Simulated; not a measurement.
Crystal: GdSi2Rh2.

```xyz
5
Lattice="-2.0271 2.0271 5.0064 2.0271 -2.0271 5.0064 2.0271 2.0271 -5.0064" Properties=species:S:1:pos:R:3 pbc="T T T"
Gd    0.0000    0.0000    0.0000
Rh    2.0271    0.0000    2.5032
Rh    0.0000    2.0271    2.5032
Si    0.0000    0.0000    3.7735
Si    0.0000    0.0000    6.2393
```

The cell is a database's computed one.

| Quantity | Value |
| --- | --- |
| Program | unnamed code |
| Task | relaxation of cell and atoms |
| Functional | BLYP |
| Dispersion | D3(BJ) |
| Potentials or basis | built-in PAW |
| Cutoff | 420 eV (not typed: the program's choice for these potentials) |
| k mesh | 9 × 9 × 9 |
| Occupations | fermi-dirac, width 0.05 eV |
| Spin | collinear spin, ferromagnetic start |
| Starting moments | [7.0, 0.6, 0.6, 0.0, 0.0] μB |

At the start: volume 16.46 Å³/atom.

Q: Where does the relaxation end?

A: It ends after 5 steps and the volume is 16.07 Å³/atom (-2.3 %); space group I4/mmm (No. 139, to 0.05 Å); moment 7.09 μB per cell.

Step by step:
| step | energy change (eV) | largest force (eV/Å) | volume (Å³) |
| --- | --- | --- | --- |
| 1 | 0.0000 | 0.3084 | 82.29 |
| 2 | -0.0278 | 0.1393 | 80.03 |
| 3 | -0.0302 | 0.0853 | 80.30 |
| 4 | -0.0305 | 0.0003 | 80.37 |
| 5 | -0.0298 | 0.0005 | 80.37 |

Final structure:
```
Gd Rh Si
1.0
    -2.01773    2.01773    4.93506
     2.01773   -2.01773    4.93506
     2.01773    2.01773   -4.93506
Gd Rh Si
1 2 2
Direct
  0.00000 0.00000 0.00000
  0.25000 0.75000 0.50000
  0.75000 0.25000 0.50000
  0.37927 0.37927 0.00000
  0.62073 0.62073 0.00000
```

Caveat: the plane-wave basis is chosen anew once the cell has moved, so the energies of steps on either side of that aren't comparable; without U or exact exchange the f levels are misplaced, which can close gaps and shift moments and volumes; pairwise dispersion overbinds metals, which lowers pressure and volume; the PAW data sets come from PBE, with cores solved anew for the run's functional, which leaves a small shift of forces and pressure.

Run time: the BLYP+D3(BJ) cell relaxation behind this (5 atoms in its input) took 72 s of wall time on 2 threads of Intel Xeon 6975P-C (Granite Rapids), with a peak memory of 0.76 GiB. The command was `dft run input.yaml --threads 2 --pin off --max-ram 5632MiB --backend cpu --events-out ev --progress --plain --runs-dir out`. The host was shared, and the program was a development build.
